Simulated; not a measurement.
**ZnO: course of a relaxation**

The calculation used DFT PBEsol, scalar-relativistic, plane waves, PAW. Settings: 420 eV cutoff, 14×14×14 k-mesh, Gaussian smearing of 0.02 eV, no spin polarisation.

What was changed: relaxed at 8 GPa.

Other phases may be more stable at this pressure.

Command:

```bash
dft run input.yaml --threads 1 --pin off --max-ram 1331MiB --backend cpu --events-out ev --progress --plain --runs-dir out
```

Input:

```yaml
crystal:
  lattice:
    - [0.0, 2.2361598252, 2.2361598252]
    - [2.2361598252, 0.0, 2.2361598252]
    - [2.2361598252, 2.2361598252, 0.0]
  atoms:
    - { symbol: Zn, position: [0.0, 0.0, 0.0] }
    - { symbol: O, position: [0.75, 0.75, 0.75] }
basis:
  ecutwfc: 420
kpoints:
  mp_grid: { grid: [14, 14, 14] }
hamiltonian:
  xc: pbesol
scf:
  occupations: { method: gaussian, width: 0.02 }
output:
  forces: true
  stress: true
  eigenvalues: true
  write_density: true
  write_potential: true
  elf: true
  volumetric_format: npy
relax:
  adjacent_minimum: "off"
  f_tol: 0.008
  max_steps: 50
  cell: { stress_tol: 0.08, p_target: 8.0 }
```

F is the free energy. Steps run on the plane waves of an earlier cell, but the last one, and at times one on the way, on a freshly chosen basis, so a repeated geometry can differ a little in energy. The relaxation lowers the enthalpy F + PV at the target pressure, so F itself can rise.

Steps:

```json
{"step": "1", "F − F(1) (eV)": "0.0000", "largest force component (eV/Å)": "0.000", "V (Å³/atom)": "11.182", "P (GPa)": "8.24"}
{"step": "2", "F − F(1) (eV)": "-0.0007", "largest force component (eV/Å)": "0.000", "V (Å³/atom)": "11.190", "P (GPa)": "8.11"}
{"step": "3", "F − F(1) (eV)": "-0.0013", "largest force component (eV/Å)": "0.000", "V (Å³/atom)": "11.196", "P (GPa)": "8.00"}
{"step": "4", "F − F(1) (eV)": "-0.0016", "largest force component (eV/Å)": "0.000", "V (Å³/atom)": "11.196", "P (GPa)": "8.01"}
```

Relaxed structure:

```cif
data_structure
_symmetry_space_group_name_H-M 'P 1'
_symmetry_Int_Tables_number 1
_cell_length_a 3.1638
_cell_length_b 3.1638
_cell_length_c 3.1638
_cell_angle_alpha 60.000
_cell_angle_beta 60.000
_cell_angle_gamma 60.000
_cell_volume 22.39
loop_
_atom_site_label
_atom_site_type_symbol
_atom_site_fract_x
_atom_site_fract_y
_atom_site_fract_z
_atom_site_occupancy
Zn1 Zn 0.00000 0.00000 0.00000 1
O1 O 0.75000 0.75000 0.75000 1
```

The structure is cubic, space group F-43m (No. 216). Conventional cell: a = 4.474 Å, b = 4.474 Å, c = 4.474 Å, α = 90.00°, β = 90.00°, γ = 90.00°. Zn (site symmetry -43m) is surrounded by 4 O at 1.94 Å. Around O (site symmetry -43m) lie 4 Zn at 1.94 Å.

The run converged. The run took about 26 core-seconds.